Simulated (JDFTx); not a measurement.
# TlBr under changes of volume

One of the cells (31.522 Å³/atom); the others are scaled copies at fixed shape and fractional positions:

```
Tl Br
1.0
     3.98000    0.00000    0.00000
     0.00000    3.98000    0.00000
     0.00000    0.00000    3.98000
Tl Br
1 1
Direct
  0.00000 0.00000 0.00000
  0.50000 0.50000 0.50000
```

```yaml
Program: JDFTx 1.7.0 (patched build)
Functional: PBEsol
Potentials_or_basis: PseudoDojo-SR-PBEsol-0.4.1-standard
Cutoff: 844 eV
Density_cutoff: 6748 eV
k_mesh: 7 × 7 × 7
Occupations: fermi-dirac, width 0.05 eV
Spin: no spin polarisation
```

| volume (Å³/atom) | energy over the lowest point (meV/atom) | pressure (GPa) | gap on the mesh (eV) |
| --- | --- | --- | --- |
| 29.631 | 0.06 | 0.3 | 2.11 |
| 30.262 | 0.00 | -0.3 | 2.14 |
| 30.892 | 2.05 | -0.8 | 2.17 |
| 31.522 | 5.95 | -1.2 | 2.19 |
| 32.153 | ? | ? | ? |
| 32.783 | 18.41 | -1.9 | 2.25 |
| 33.414 | 26.58 | -2.2 | 2.27 |

Task: What does the run at 32.153 Å³/atom give?

Result: Energy over the lowest point 11.47 meV/atom; pressure -1.6 GPa; gap on the mesh 2.22 eV.

Worked out: A Birch-Murnaghan fit of order 3 (a polynomial in V^(-2/3)) to the other rows has its minimum at 29.96 Å³/atom with B0 = V·E''(V) = 27 GPa and B' = 5.3. It gives 11.48 meV/atom at 32.153 Å³/atom, against the run's 11.47, and -dE/dV = -1.6 GPa, against -1.6. A straight line through the other rows of the gap, of slope 1.34 eV per unit of ln V (its deformation potential), gives 2.22 eV, against the run's 2.22.

Energies are extrapolated to zero smearing.

Caveats: spin-orbit coupling is left out, which as a rule narrows the gap of such compounds by several tenths of an eV; an odd mesh through Γ misses points on the zone boundary, where band edges often lie.

Time and hardware: 7 timed runs behind this (PBEsol equation of state; inputs of 2 atoms) took 20 to 25 s of wall time each (median 22 s), on one thread of Intel Xeon 6975P-C (Granite Rapids). Launch command: `jdftx -c 1 -i TlBr.in -o TlBr.out`. The hosts were shared with other jobs, which can slow a run.
